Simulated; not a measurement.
# Li2S: energy along a strain

Li2S, Fm-3m, a = 5.708 Å (as given, not relaxed at this level: -3.0 GPa). The program: LDA, PAW, 420 eV, Γ-centred 8×8×8 mesh on 3 atoms, Gaussian smearing 0.05 eV; no spin polarisation. Cell vectors (Å): 0.000 2.854 2.854; 2.854 0.000 2.854; 2.854 2.854 0.000. The cell is strained by x per cent times the pattern (1 -1 0 0 0 0) in the order xx yy zz yz xz xy (engineering shears), with fractional coordinates held. y is the free energy over the start, V0 = 15.498 Å³/atom. Symmetry makes y even in x. Points with a strain past 8.5 % were computed too (2) and aren't used here.

```tsv
x (%)	y (meV/atom)
-5.00	15.30
0.00	0.00
1.25	0.95
2.50	3.81
3.75	8.59
6.25	23.98
7.50	?
```

**Question.** Fit y = c2 x² + c4 x⁴ to the other rows, get the stiffness along the pattern, and predict the missing energy.

**Answer.** Least squares on the rows shown. y = 0.60887 x² + 0.00012811 x⁴. The clamped-ion stiffness p·C·p = 2 × 6.089 eV × 160.2 / 15.498 Å³ = 126 GPa (second derivative at the start, which stands under stress). At x = 7.50 the fit asked for gives 34.65 meV/atom. The run gave 34.65 meV/atom, the same to the digits shown.

Timing: 9 of the runs behind this (LDA single point; inputs of 3 atoms) took 0.93 to 2.4 s of wall time each (median 2.4 s), on one thread (processor not recorded). The program was a development build.
